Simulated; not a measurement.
Theory: DFT PBE, scalar-relativistic, plane waves, PAW. Settings: cutoff 420 eV, Γ-centred meshes spaced at most about 0.3 Å⁻¹ (2π included), Gaussian smearing. No spin polarisation.

Each guess is relaxed in cell and atoms at zero pressure, on a coarse mesh first where it starts far from rest and then on a converged one. The steps can't lower the symmetry of the start, but it can rise. Energies are static (0 K, no zero-point motion).

Two unrelaxed guesses for InGa₂N₃:

A.

Space group P-3m1 (No. 164). a = 3.532 Å, b = 3.532 Å, c = 8.651 Å, α = 90.00°, β = 90.00°, γ = 120.00°
```csv
atom,site,symmetry,x,y,z
In,1b,-3m.,0.0000,0.0000,0.5000
Ga,2d,3m.,0.3333,0.6667,0.1667
N,1a,-3m.,0.0000,0.0000,0.0000
N,2d,3m.,0.6667,0.3333,0.3333
```

B.

Space group I4/mmm (No. 139). a = 3.532 Å, b = 3.532 Å, c = 14.985 Å, α = 90.00°, β = 90.00°, γ = 90.00°
```
atom  site  symmetry       x       y       z
  In    2b     4/mmm  0.5000  0.5000  0.0000
  Ga    4e       4mm  0.5000  0.5000  0.3333
   N    4e       4mm  0.5000  0.5000  0.1667
   N    2a     4/mmm  0.0000  0.0000  0.0000
```

Question: Where do they end, and which end is lower?

Answer: A ends lower, by 22 meV/atom. A: P-3m1 at 15.6 Å³/atom → P-3m1 at 10.8 Å³/atom; B: I4/mmm at 15.6 Å³/atom → I4/mmm at 11.0 Å³/atom. Counting N atoms around Ga and In (those within 1.25 times the shortest such distance or 1.15 times the sum of covalent radii; a plus sign parts nearer from farther groups), the end of A has In 6, Ga 6 and the end of B has In 6, Ga 1+5. End of A. Conventional cell: a = 3.123 Å, c = 7.686 Å. In is surrounded by 6 N at 2.31 Å; Ga has 6 N at 2.16–2.18 Å; N on a site of symmetry 3m has 3 Ga at 2.16 Å and 3 In at 2.31 Å; 1 more site not described. End of B. Conventional cell: a = 3.155 Å, c = 13.247 Å. Around In lie 6 N at 2.23–2.31 Å; Ga has 1 N at 2.04 Å and 5 N at 2.23–2.28 Å; N on a site of symmetry 4mm has 1 Ga at 2.04 Å, 4 Ga at 2.23 Å and 1 In at 2.31 Å; 1 more site not described.

Ends held by symmetry can be saddle points. Neither end is the lowest form computed: that has In and Ga ordered on wurtzite sites, space group Cmc2_1 (No. 36), is reached from a Materials Project cell and lies 0.43 eV/atom below the better end. Even the lowest of the cells shown lies +0.19 eV/atom against the elements. Some candidate types were left out of the draw beforehand, so a known form may be missing.
